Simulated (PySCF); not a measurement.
AlAs in PySCF: the effect of relativity

The system is AlAs.

```
As Al
1.0
     0.00000    2.83040    2.83040
     2.83040    0.00000    2.83040
     2.83040    2.83040    0.00000
As Al
1 1
Cartesian
  4.2456 4.2456 4.2456
  0.0000 0.0000 0.0000
```

Alike in all runs:

```yaml
Program: PySCF 2.14.0
Task: single point
Functional: LDA
Potentials_or_basis: pob-dzvp-rev2 (all-electron)
k_mesh: 2 × 2 × 2
Occupations: fermi-dirac, width 0.05 eV
```

| relativity | spin | starting moments | gap on the mesh (eV) |
| --- | --- | --- | --- |
| none | no spin polarisation | - | ? |
| sfx2c | no spin polarisation | - | 1.12 |
| x2c | non-collinear spin, zero start, spin-orbit coupling | [[0.0, 0.0, 0.0], [0.0, 0.0, 0.0]] μB | 1.03 |

What does the run with relativity none give?

gap on the mesh 1.19 eV.

Caveats: all runs use coarse meshes; the default atom-centred grid shifts energies of crystals by up to some 10 meV an atom and pressures by some 0.5 GPa; the basis of atomic orbitals isn't converged, which shifts pressures, moduli and gaps; relativity is left out, which matters for the heavier elements (some runs).

A k mesh can miss the band edges.

A gap of «none» marks a metal or a gap under the smearing width.

Time and hardware: 3 timed runs behind this (inputs of 2 atoms) took 29 to 73 s of wall time each, on 4 threads of Intel Xeon at 2.5 GHz (Skylake/Cascade Lake). The hosts were shared, so the times are rough.
